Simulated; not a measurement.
Space group R-3m:H (No. 166). a = 5.970 Å, b = 5.970 Å, c = 11.789 Å, α = 90.00°, β = 90.00°, γ = 120.00°
| atom | site | symmetry | x | y | z |
| --- | --- | --- | --- | --- | --- |
| B | 18h | .m | 0.1554 | 0.8446 | 0.0284 |
| B | 18h | .m | 0.2290 | 0.7710 | 0.7842 |
| P | 6c | 3m | 0.3333 | 0.6667 | 0.0717 |

Equation of state of this B6P structure (not necessarily the ground state), with shape and atoms relaxed at each volume where symmetry leaves them free. All numbers below come from DFT PBEsol, scalar-relativistic, plane waves, PAW.

Cutoff 420 eV; k points 6×6×6 on the computed 14-atom cell (Γ-centred); Gaussian smearing, width 0.02 eV; no spin polarisation.

| V (Å³/atom) | E − E(largest V) (meV/atom) | P (GPa) | gap on mesh (eV) |
| --- | --- | --- | --- |
| 7.623 | 48.98 | 32.80 | 2.35 |
| 7.883 | 4.06 | 22.81 | 2.38 |
| 8.143 | -25.74 | 14.13 | 2.39 |
| 8.403 | -42.38 | 6.57 | 2.40 |
| 8.663 | -47.58 | -0.01 | 2.40 |
| 8.922 | -42.82 | -5.73 | 2.39 |
| 9.182 | -29.41 | -10.70 | 2.39 |
| 9.529 | 0.00 | -16.33 | 2.35 |

Task: Fit a third-order Birch–Murnaghan equation to E(V).

Result: V0 = 8.66 Å³/atom, B0 = 204 GPa, B0' = 3.6.

The gaps are read on the mesh, which can miss the band edges, so they can be too wide.

Cost: 8 runs of about 5.3 core-minutes in all, on Oxide Virtual Turin-like Processor (Zen 5) (shared hosts).